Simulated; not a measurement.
TaP: band structure with PBEsol

The system is TaP.

```
CELL_PARAMETERS angstrom
-1.66250 1.66250 5.70070
1.66250 -1.66250 5.70070
1.66250 1.66250 -5.70070
ATOMIC_POSITIONS crystal
Ta 0.74958 0.74958 0.00000
Ta 0.49958 0.99958 0.50000
P 0.16642 0.16642 0.00000
P 0.91642 0.41642 0.50000
```

The cell is a database's computed one.

```json
{
  "Program": "unnamed code",
  "Task": "band structure",
  "Functional": "PBEsol",
  "Potentials or basis": "all-electron LAPW, scalar-relativistic",
  "Cutoff": "235 eV (chosen from the basis error)",
  "Basis error allowed": "0.002 eV/atom",
  "k mesh": "8 × 8 × 8",
  "Occupations": "fermi-dirac, width 0.05 eV",
  "Spin": "no spin polarisation"
}
```

```
Pressure                : -4.2 GPa
Largest force           : 0.015 eV/Å
Band gap along the path : none (metal or under the smearing width)
```

Forces on the atoms (eV/Å):
```
Ta   0.000  0.000 -0.015
Ta   0.000  0.000 -0.015
P    0.000  0.000  0.015
P    0.000  0.000  0.015
```

Stress tensor (GPa, compression positive):
```
-4.11  0.00  0.00
 0.00 -4.11  0.00
 0.00  0.00 -4.25
```

Levels at the corners of the path, in eV from the Fermi level:
```csv
point,band 46,band 47,band 48,band 49,band 50,band 51,band 52,band 53,band 54,band 55
Γ,-2.51,-2.50,-1.99,-1.61,-1.61,1.05,1.99,2.57,3.19,3.35
X,-5.14,-3.25,-3.25,-1.00,-1.00,3.46,3.46,3.63,3.63,4.29
Y,-5.08,-3.22,-3.22,-1.03,-1.03,3.20,3.20,3.53,3.53,4.29
S,-3.47,-2.55,-2.50,-1.86,-0.14,0.06,1.94,2.50,2.99,3.34
Γ,-2.51,-2.50,-1.99,-1.61,-1.61,1.05,1.99,2.57,3.19,3.35
Z,-3.05,-2.98,-2.98,-0.87,-0.87,1.48,1.48,2.78,2.78,3.66
S1,-3.47,-2.55,-2.50,-1.86,-0.14,0.06,1.94,2.50,2.99,3.34
N,-3.50,-2.53,-2.38,-1.75,-0.27,0.12,1.51,2.54,3.03,3.68
```

It took 54 s on 2 threads of Intel(R) Xeon(R) Platinum 8259CL CPU @ 2.50GHz (Skylake/Cascade Lake), on a shared host, peak memory 0.61 GiB.

Caveat: the k mesh is thin for a metal, which can move the energy by tens of meV per atom; spin-orbit coupling is left out, which moves the levels of the heavy elements.
